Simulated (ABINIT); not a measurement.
# CrB2 (P6/mmm) in ABINIT: notebook

The runs below take CrB2 through single point, with PBEsol.

Everything below comes from runs of ABINIT 10.8.3 (patched build). Logs are shortened: lines on timing, memory, paths and dates and some standing lists are left out, and cuts for length are marked. The log counts tension as positive stress, the text compression.

### 1 The cell of the first run

Symmetry: P6/mmm, No. 191, hexagonal system. The conventional cell has a = 2.970 Å, b = 2.970 Å, c = 3.070 Å, α = 90.00°, β = 90.00°, γ = 120.00°. Around Cr (site symmetry 6/mmm) lie 12 B at 2.30 Å. B (site symmetry -6m2) is surrounded by 3 B at 1.71 Å.

### 2 Single point, PBEsol, collinear spin, ferromagnetic start, 7.82 Å³/atom (uniaxial strain of 0 %)

run.abi reads:

```
# Pseudopotentials
pp_dirpath "./"
pseudos "Cr.GGA_PBE-JTH.xml, B.GGA_PBE-JTH.xml"

# Structure
acell 3*1.0
rprim
     5.6124865901     0.0000000000     0.0000000000
    -2.8062432951     4.8605559654     0.0000000000
     0.0000000000     0.0000000000     5.8014592026
ntypat 2
znucl 24 5
natom 3
typat 1 2 2
xred
     0.0000000000     0.0000000000     0.0000000000
     0.6666666667     0.3333333333     0.5000000000
     0.3333333333     0.6666666667     0.5000000000

# Plane-wave basis
ecut 23.0
pawecutdg 45.0
pawxcdev 0
pawovlp 30

# k points
kptopt 1
ngkpt 8 8 7
nshiftk 1
shiftk 0.0 0.0 0.0

# Exchange and correlation
ixc -116133

# Bands and occupations
nband 15
occopt 3
tsmear 0.00183747

# Spin
nsppol 2
spinat
     0.0000000000     0.0000000000     3.0000000000
     0.0000000000     0.0000000000     0.0000000000
     0.0000000000     0.0000000000     0.0000000000

# SCF cycle
nstep 100
tolvrs 1.0e-9

# Output
iomode 3
prtwf 0
prtden 0
prteig 0
prtebands 0
```

Potentials or basis: JTH PAW PBE v2.0.

On the command line:

```console
> abinit run.abi > log 2>&1
```

run.abo:

```text
.Version 10.8.3 of ABINIT
 Symmetries : space group P6/m m m (#191); Bravais hP (primitive hexag.)
================================================================================
 Values of the parameters that define the memory need of the present run
     intxc =       0    ionmov =       0      iscf =      17    lmnmax =      18
     lnmax =       6     mgfft =      27  mpssoang =       3    mqgrid =    3001
     natom =       3  nloc_mem =       2    nspden =       2   nspinor =       1
    nsppol =       2      nsym =      24    n1xccc =       1    ntypat =       2
    occopt =       3   xclevel =       2
       mpw =         846          nfft =       19683          nkpt =          40
 PAW method is used; the additional fine FFT grid is defined by:
   mgfftf=        36    nfftf =     46656
================================================================================
================================================================================

--------------------------------------------------------------------------------
------------- Echo of variables that govern the present computation ------------
--------------------------------------------------------------------------------
 -outvars: echo values of preprocessed input variables --------
            acell      1.0000000000E+00  1.0000000000E+00  1.0000000000E+00 Bohr
              amu      5.19961000E+01  1.08110000E+01
             ecut      2.30000000E+01 Hartree
              ixc     -116133
         kptrlatt        8    0    0      0    8    0      0    0    7
          kptrlen      4.06102144E+01
            natom           3
            nband          15
            ngfft          27      27      27
          ngfftdg          36      36      36
             nkpt          40
           nspden           2
           nsppol           2
            nstep         100
             nsym          24
           ntypat           2
           occopt           3
        pawecutdg      4.50000000E+01 Hartree
          pawovlp      3.0000000000E+01
         pawxcdev           0
           prtden           0
        prtebands           0
           prteig           0
            prtwf           0
            rprim      5.6124865901E+00  0.0000000000E+00  0.0000000000E+00
                      -2.8062432951E+00  4.8605559654E+00  0.0000000000E+00
                       0.0000000000E+00  0.0000000000E+00  5.8014592026E+00
          spgroup         191
           spinat      0.0000000000E+00  0.0000000000E+00  3.0000000000E+00
                       0.0000000000E+00  0.0000000000E+00  0.0000000000E+00
                       0.0000000000E+00  0.0000000000E+00  0.0000000000E+00
           tolvrs      1.00000000E-09
           tsmear      1.83747000E-03 Hartree
            typat      1  2  2
           useylm           1
           xangst      0.0000000000E+00  0.0000000000E+00  0.0000000000E+00
                       1.4849999990E+00  8.5736514915E-01  1.5349999990E+00
                      -1.7639274000E-11  1.7147302983E+00  1.5349999990E+00
            xcart      0.0000000000E+00  0.0000000000E+00  0.0000000000E+00
                       2.8062432950E+00  1.6201853218E+00  2.9007296013E+00
                      -3.3333396921E-11  3.2403706436E+00  2.9007296013E+00
             xred      0.0000000000E+00  0.0000000000E+00  0.0000000000E+00
                       6.6666666667E-01  3.3333333333E-01  5.0000000000E-01
                       3.3333333333E-01  6.6666666667E-01  5.0000000000E-01
            znucl       24.00000    5.00000

================================================================================

 chkinp: Checking input parameters for consistency.

================================================================================
== DATASET  1 ==================================================================

--- !DatasetInfo
iteration_state: {dtset: 1, }
dimensions: {natom: 3, nkpt: 40, mband: 15, nsppol: 2, nspinor: 1, nspden: 2, mpw: 846, }
cutoff_energies: {ecut:  23.0, pawecutdg:  45.0, }
electrons: {nelect:   2.00000000E+01, charge:   0.00000000E+00, occopt:   3.00000000E+00, tsmear:   1.83747000E-03, }
meta: {optdriver: 0, ionmov: 0, optcell: 0, iscf: 17, paral_kgb: 0, }
...

 Real(R)+Recip(G) space primitive vectors, cartesian coordinates (Bohr,Bohr^-1):
 R(1)=  5.6124866  0.0000000  0.0000000  G(1)=  0.1781741  0.1028689  0.0000000
[... 101 lines left out ...]
force_length_stats: {min:   9.23298090E-30, max:   4.61649045E-29, mean:   3.07766030E-29, }
...

 Integrated electronic and magnetization densities in atomic spheres:
 ------------------------------------------------------------------------------------------------------------
 Radius=ratsph(iatom), smearing ratsm=  0.0000. Diff(up-dn)=approximate z local magnetic moment.
    Atom    Radius    up_density   dn_density  Total(up+dn)  Diff(up-dn)
    1 Cr   2.10818     6.616405     5.588918     12.205324     1.027487
    2  B   1.70617     0.969773     0.982119      1.951892    -0.012346
    3  B   1.70617     0.969773     0.982119      1.951892    -0.012346
 ------------------------------------------------------------------------------------------------------------
  Sum:                 8.555951     7.553156     16.109108     1.002795
 Total magnetization (from the atomic spheres):                1.002795
 Total magnetization (exact up - dn):                          1.059811

================================================================================

 ----iterations are completed or convergence reached----

 Mean square residual over all n,k,spin=   17.940E-08; max=  77.958E-06
 reduced coordinates (array xred) for    3 atoms
       0.000000000000      0.000000000000      0.000000000000
       0.666666666667      0.333333333333      0.500000000000
       0.333333333333      0.666666666667      0.500000000000
 rms dE/dt=  1.4191E-28; max dE/dt=  0.0000E+00; dE/dt below (all hartree)
    1       0.000000000000      0.000000000000      0.000000000000
    2      -0.000000000000      0.000000000000      0.000000000000
    3      -0.000000000000      0.000000000000      0.000000000000

 cartesian coordinates (angstrom) at end:
    1      0.00000000000000     0.00000000000000     0.00000000000000
    2      1.48499999897354     0.85736514915446     1.53499999895834
    3     -0.00000000001764     1.71473029830891     1.53499999895834

 cartesian forces (hartree/bohr) at end:
    1     -0.00000000000000    -0.00000000000000    -0.00000000000000
    2     -0.00000000000000    -0.00000000000000    -0.00000000000000
    3      0.00000000000000     0.00000000000000    -0.00000000000000
 frms,max,avg= 1.9945518E-29 3.9979980E-29   0.000E+00  0.000E+00  0.000E+00 h/b

 cartesian forces (eV/Angstrom) at end:
    1     -0.00000000000000    -0.00000000000000    -0.00000000000000
    2     -0.00000000000000    -0.00000000000000    -0.00000000000000
    3      0.00000000000000     0.00000000000000    -0.00000000000000
 frms,max,avg= 1.0256398E-27 2.0558532E-27   0.000E+00  0.000E+00  0.000E+00 e/A
 length scales=  1.000000000000  1.000000000000  1.000000000000 bohr
              =  0.529177210544  0.529177210544  0.529177210544 angstroms
 Fermi (or HOMO) energy (hartree) =   0.39292   Average Vxc (hartree)=  -0.47857
 Magnetization (Bohr magneton)=  1.05981039E+00
 Total spin up =  1.05299052E+01   Total spin down =  9.47009481E+00
 Eigenvalues (hartree) for nkpt=  40  k points, SPIN UP:
 kpt#   1, nband= 15, wtk=  0.00223, kpt=  0.0000  0.0000  0.0000 (reduced coord)
  -2.26645   -1.21923   -1.21336   -1.21336   -0.15191    0.25197    0.25197    0.25724
   0.29091    0.37683    0.37683    0.47075    0.47075    0.58608    0.58608
      occupation numbers for kpt#   1
   1.00000    1.00000    1.00000    1.00000    1.00000    1.00000    1.00000    1.00000
   1.00000    0.99984    0.99984    0.00000    0.00000    0.00000    0.00000
 prteigrs : prtvol=0 or 1, do not print more k-points.

 Eigenvalues (hartree) for nkpt=  40  k points, SPIN DOWN:
 kpt#   1, nband= 15, wtk=  0.00223, kpt=  0.0000  0.0000  0.0000 (reduced coord)
  -2.22538   -1.17605   -1.17605   -1.17278   -0.14938    0.26539    0.26539    0.29232
   0.29614    0.40413    0.40413    0.49091    0.49091    0.58842    0.58842
      occupation numbers for kpt#   1
   1.00000    1.00000    1.00000    1.00000    1.00000    1.00000    1.00000    1.00000
   1.00000    0.00224    0.00224    0.00000    0.00000    0.00000    0.00000
 prteigrs : prtvol=0 or 1, do not print more k-points.

--- !EnergyTerms
iteration_state     : {dtset: 1, }
comment             : Components of total free energy in Hartree
kinetic             :  1.83272949811949E+01
hartree             :  2.03795351478032E+01
xc                  : -6.81015253024202E+00
Ewald energy        : -6.81829919918768E+01
psp_core            :  4.47403677921124E+00
local_psp           : -5.65643253073429E+01
PAW spherical_terms : -4.72468901085054E+00
internal            : -9.31012919321031E+01
'-kT*entropy'       : -5.93225015841695E-04
total_energy        : -9.31018851571189E+01
total_energy_eV     : -2.53343135723933E+03
...

--- !EnergyTermsDC
iteration_state     : {dtset: 1, }
comment             : '"Double-counting" decomposition of free energy'
band_energy         : -9.33460469661171E+00
Ewald energy        : -6.81829919918768E+01
psp_core            :  4.47403677921124E+00
xc_dc               : -1.84105559908698E+01
PAW spherical_terms : -1.64717094805359E+00
internal            : -9.31012868482007E+01
'-kT*entropy'       : -5.93225015841695E-04
total_energy_dc     : -9.31018800732165E+01
total_energy_dc_eV  : -2.53343121889930E+03
...

--- !EnergyTermsWithPAWCore
iteration_state     : {dtset: 1, }
comment             : 'Components of total free energy, including PAW core contributions'
Total energy        : -1.09932677108655E+03
Total energy DC     : -1.09932676600264E+03
Total energy (eV)   : -2.99142053785831E+04
Total energy DC (eV): -2.99142052402431E+04
...

 Cartesian components of stress tensor (hartree/bohr^3)
  sigma(1 1)=  3.31381020E-04  sigma(3 2)=  0.00000000E+00
  sigma(2 2)=  3.31381020E-04  sigma(3 1)=  0.00000000E+00
  sigma(3 3)=  5.16749269E-04  sigma(2 1)=  2.94228902E-13

-Cartesian components of stress tensor (GPa)         [Pressure= -1.1567E+01 GPa]
- sigma(1 1)=  9.74956620E+00  sigma(3 2)=  0.00000000E+00
- sigma(2 2)=  9.74956621E+00  sigma(3 1)=  0.00000000E+00
- sigma(3 3)=  1.52032884E+01  sigma(2 1)=  8.65651315E-09

== END DATASET(S) ==============================================================
================================================================================

 -outvars: echo values of variables after computation  --------
            acell      1.0000000000E+00  1.0000000000E+00  1.0000000000E+00 Bohr
           etotal     -9.3101880073E+01
            fcart     -3.1983984044E-29 -1.8465961798E-29 -0.0000000000E+00
                      -7.9959960109E-30 -4.6164904495E-30 -0.0000000000E+00
                       3.9979980055E-29  2.3082452247E-29 -0.0000000000E+00
            rprim      5.6124865901E+00  0.0000000000E+00  0.0000000000E+00
                      -2.8062432951E+00  4.8605559654E+00  0.0000000000E+00
                       0.0000000000E+00  0.0000000000E+00  5.8014592026E+00
           strten      3.3138101959E-04  3.3138101990E-04  5.1674926941E-04
                       0.0000000000E+00  0.0000000000E+00  2.9422890162E-13
           xangst      0.0000000000E+00  0.0000000000E+00  0.0000000000E+00
                       1.4849999990E+00  8.5736514915E-01  1.5349999990E+00
                      -1.7639274000E-11  1.7147302983E+00  1.5349999990E+00
             xred      0.0000000000E+00  0.0000000000E+00  0.0000000000E+00
                       6.6666666667E-01  3.3333333333E-01  5.0000000000E-01
                       3.3333333333E-01  6.6666666667E-01  5.0000000000E-01
 Calculation completed.
```

Run time: 1.8 min. Hardware: 1 thread of AMD EPYC 7R43 (Zen 3), shared host; peak memory 0.15 GiB.

What came out:

```yaml
Free_energy: -2533.4312 eV
Pressure: -11.6 GPa
Band_gap_on_the_k_mesh: none (metal or under the smearing width)
Net_moment: 1.06 μB per cell
Site_moments: Cr +1.03; B -0.01 μB
```

Caveat: the PAW data sets were made with another functional, which shifts forces and pressure a little; a cell with one magnetic atom can't hold antiferromagnetic order, which such compounds often take; the atomic spheres overlap.

### 3 Single point, PBEsol, collinear spin, ferromagnetic start, 7.66 Å³/atom (uniaxial strain of -2 %)

Changes to run.abi since step 2:

```diff
@@ -9,3 +9,3 @@
     -2.8062432951     4.8605559654     0.0000000000
-     0.0000000000     0.0000000000     5.8014592026
+     0.0000000000     0.0000000000     5.6854300185
 ntypat 2
@@ -18,2 +18,5 @@
      0.3333333333     0.6666666667     0.5000000000
+chkprim 0
+chksymtnons 0
+tolsym 1.0e-6
```

Potentials or basis: JTH PAW PBE v2.0.

On the command line:

```console
> abinit run.abi > log 2>&1
```

Run time: 1.9 min. Hardware: 1 thread of AMD EPYC 7R43 (Zen 3), shared host; peak memory 0.15 GiB.

Results (log left out):

```yaml
Free_energy: -2533.4646 eV
Pressure: -8.2 GPa
Band_gap_on_the_k_mesh: none (metal or under the smearing width)
Net_moment: 0.87 μB per cell
Site_moments: Cr +0.85; B -0.01 μB
```

Caveat: the PAW data sets were made with another functional, which shifts forces and pressure a little; a cell with one magnetic atom can't hold antiferromagnetic order, which such compounds often take; the atomic spheres overlap.
